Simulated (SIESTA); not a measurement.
## AlRh under changes of volume

One of the cells (13.196 Å³/atom); the others are scaled copies at fixed shape and fractional positions:

```xyz
2
Lattice="2.9773 0.0000 0.0000 0.0000 2.9773 0.0000 0.0000 0.0000 2.9773" Properties=species:S:1:pos:R:3 pbc="T T T"
Rh    1.4887    1.4887    1.4887
Al    0.0000    0.0000    0.0000
```

The cell comes from a database or a generator and needn't be the stable form of this composition.

```yaml
Program: SIESTA 5.4.2
Functional: LDA
Potentials_or_basis: PseudoDojo 0.4 standard (LDA files)
Basis: DZP (energy shift 0.003 Ry; two zetas on semicore shells)
Grid_cutoff: 800 Ry
Energy_shift: 0.003 Ry
k_mesh: 9 × 9 × 9
Occupations: fermi-dirac, width 0.05 eV
Spin: no spin polarisation
```

```csv
volume (Å³/atom),energy over the lowest point (meV/atom),pressure (GPa)
12.404,12.83,9.2
12.668,2.21,3.8
12.932,0.00,-1.0
13.196,5.30,-5.2
13.460,17.14,-9.0
13.724,34.92,-12.5
13.988,?,?
```

**Question.** What does the run at 13.988 Å³/atom give?

**Answer.** Energy over the lowest point 58.13 meV/atom; pressure -15.5 GPa.

Worked out: A Birch-Murnaghan fit of order 3 (a polynomial in V^(-2/3)) to the other rows has its minimum at 12.87 Å³/atom with B0 = V·E''(V) = 227 GPa and B' = 4.9. It gives 57.87 meV/atom at 13.988 Å³/atom, against the run's 58.13, and -dE/dV = -15.4 GPa, against -15.5.

Energies are extrapolated to zero smearing.

Caveats: the basis of atomic orbitals isn't converged, which shifts pressures, moduli and gaps.

Cost: 7 timed runs behind this (LDA single point; inputs of 2 atoms) needed 87 s to 1.8 min of wall time each (median 1.7 min), on one thread of Arm Neoverse V2. Launch command of the longest: `siesta AlRh.fdf > AlRh.out 2>&1`. The hosts were shared with other jobs.
